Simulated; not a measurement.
## How settings move the G0W0 gap of AlGaN2 (P-4m2)

AlGaN2 (P-4m2) from a database of computed structures, relaxed with r2SCAN; one-shot G0W0 without spin-orbit coupling. The values are computed, spin-unpolarised, and not measurements.

```cif
data_structure
_symmetry_space_group_name_H-M 'P-4m2'
_symmetry_Int_Tables_number 115
_cell_length_a 3.1385
_cell_length_b 3.1385
_cell_length_c 4.4227
_cell_angle_alpha 90.000
_cell_angle_beta 90.000
_cell_angle_gamma 90.000
_cell_volume 43.56
loop_
_atom_site_label
_atom_site_type_symbol
_atom_site_symmetry_multiplicity
_atom_site_Wyckoff_symbol
_atom_site_fract_x
_atom_site_fract_y
_atom_site_fract_z
_atom_site_occupancy
Al1 Al 1 c 0.50000 0.50000 0.50000 1
Ga1 Ga 1 a 0.00000 0.00000 0.00000 1
N1 N 2 g 0.50000 0.00000 0.73909 1
```

Gaps are read over the mesh points alone. G0W0 here is at a finite number of bands, screening cutoff and k mesh, not at the basis limit.

| start | potentials | frequency model | mesh | empty bands | screening cutoff (eV) | Kohn-Sham gap (eV) | G0W0 gap (eV) | rough cost |
| --- | --- | --- | --- | --- | --- | --- | --- | --- |
| r2SCAN | PAW | contour deformation | 4×4×4 | 70 | 80 | 3.36 | 4.40 | 28 core-seconds |
| r2SCAN | PAW | contour deformation | 4×4×4 | 163 | 140 | 3.36 | 4.52 | 90 core-seconds |
| r2SCAN | PAW | contour deformation | 4×4×4 | 301 | 210 | 3.36 | 4.54 | 5 core-minutes |
| HSE06 | PAW | contour deformation | 4×4×4 | 163 | 140 | 4.18 | 4.85 | 2.3 core-minutes |
| LDA | PAW | contour deformation | 4×4×4 | 163 | 140 | 2.86 | 4.26 | 70 core-seconds |
| PBE | PAW | contour deformation | 4×4×4 | 163 | 140 | 2.85 | 4.23 | 70 core-seconds |
| r2SCAN | PAW | Godby-Needs pole | 4×4×4 | 163 | 140 | 3.36 | 4.49 | 90 core-seconds |
| r2SCAN | PAW | contour deformation | 6×6×4 | 70 | 80 | 3.37 | 4.41 | 80 core-seconds |
| r2SCAN | norm-conserving | contour deformation | 4×4×4 | 163 | 140 | 3.40 | 4.57 | 3 core-minutes |

The quasiparticle gap on this mesh is 4.54 eV (direct at Γ), against 3.36 eV from r2SCAN: +1.18 eV. Renormalisation factors Z lie between 0.78 and 0.84.

Raising bands and cutoff together moves the gap by +0.12 eV (80 to 140 eV), then +0.02 eV (140 to 210 eV); the last step is small, which bounds nothing strictly. Starting from HSE06 (4.18 eV against r2SCAN's 3.36 eV) gives 4.85 eV, +0.33 eV from G0W0@r2SCAN at the same screening cutoff. Starting from LDA (2.86 eV against r2SCAN's 3.36 eV) gives 4.26 eV, -0.26 eV from G0W0@r2SCAN at the same screening cutoff. Starting from PBE (2.85 eV against r2SCAN's 3.36 eV) gives 4.23 eV, -0.29 eV from G0W0@r2SCAN at the same screening cutoff. The Godby-Needs plasmon pole differs from contour deformation by -0.03 eV. A 6×6×4 mesh in place of 4×4×4 changes the opening over r2SCAN by +0.01 eV (the gap on the mesh by +0.01 eV). Norm-conserving potentials (wave cutoff 1252 eV against 500 eV) shift the quasiparticle gap by +0.05 eV and the r2SCAN gap by +0.04 eV. r2SCAN runs take a wave cutoff of 500 eV.

With a shallow d shell on the cation, G0W0 converges slowly in bands and cutoff, so these values are in doubt.

Hardware used for the timed runs behind this: 2 threads of Arm Neoverse V2. The hosts were shared, and the program was a development build.
